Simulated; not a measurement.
CrClO

Level of theory: DFT, r²SCAN, scalar-relativistic, collinear spin; plane waves to 500 eV with PAW datasets, Γ-centred 10×8×4 mesh, 0.05 eV Gaussian smearing; PAW files: the program's generated set soft_2.

```cif
data_structure
_symmetry_space_group_name_H-M 'Pmmn:1'
_symmetry_Int_Tables_number 59
_cell_length_a 3.1923
_cell_length_b 3.8605
_cell_length_c 8.0297
_cell_angle_alpha 90.000
_cell_angle_beta 90.000
_cell_angle_gamma 90.000
_cell_volume 98.96
loop_
_atom_site_label
_atom_site_type_symbol
_atom_site_symmetry_multiplicity
_atom_site_Wyckoff_symbol
_atom_site_fract_x
_atom_site_fract_y
_atom_site_fract_z
_atom_site_occupancy
Cl1 Cl 2 b 0.00000 0.50000 0.68451 1
Cr1 Cr 2 a 0.00000 0.00000 0.10468 1
O1 O 2 b 0.50000 0.00000 0.94872 1
```

The chain of runs began from a structure of the Materials Project database, expanded in volume; all values here are this work's own. Such entries can be computed or ordered models and not known phases.

Magnetic state: ferromagnetic, site spin moments Cr 2.45 μB.

The cell above was scaled in volume, and shape and atoms were relaxed at each volume within its symmetry. Energies are counted from the cell above.

```json
{"V (Å³/atom)": "15.83", "ΔE (meV/atom)": "1.6", "P (GPa)": "0.90", "gap on the mesh (eV)": "1.56", "largest moment (μB)": "2.44"}
{"V (Å³/atom)": "16.16", "ΔE (meV/atom)": "0.3", "P (GPa)": "0.35", "gap on the mesh (eV)": "1.57", "largest moment (μB)": "2.44"}
{"V (Å³/atom)": "16.49", "ΔE (meV/atom)": "0.0", "P (GPa)": "-0.01", "gap on the mesh (eV)": "1.57", "largest moment (μB)": "2.45"}
{"V (Å³/atom)": "16.82", "ΔE (meV/atom)": "0.3", "P (GPa)": "-0.22", "gap on the mesh (eV)": "1.58", "largest moment (μB)": "2.45"}
{"V (Å³/atom)": "17.15", "ΔE (meV/atom)": "0.9", "P (GPa)": "-0.33", "gap on the mesh (eV)": "1.59", "largest moment (μB)": "2.45"}
{"V (Å³/atom)": "17.65", "ΔE (meV/atom)": "2.1", "P (GPa)": "-0.40", "gap on the mesh (eV)": "1.60", "largest moment (μB)": "2.45"}
```

Question: Can a bulk modulus be trusted from these points?

Answer: No. The energies are smooth (scatter 0.00 meV/atom), but the fit's B0′ of 21.3 is out of the usual range: the curve is too flat or too lopsided over this range, as for soft or weakly bound crystals, and a third-order form can't fix it.

Semilocal functionals underestimate band gaps, commonly by a third or more. The run wasn't fully tested for a lower electronic state. Site moments are of spin, integrated over atomic spheres. The structure is built of weakly bound layers, and this functional has no dispersion term, so their spacing and all that hangs on it (volume, the soft elastic constants, low modes, dielectric constants) are poorly given.

Run times: 6 of the runs behind this (inputs of 6 atoms) needed 89 s to 2.5 min of wall time each (median 2.1 min), on 4 threads of Arm Neoverse V2. Launch command: `dft run input.yaml --threads 4 --pin off --max-ram 7168MiB --backend cpu --events-out ev --progress --plain --runs-dir out`. The hosts were shared with other jobs. The program was a development build.
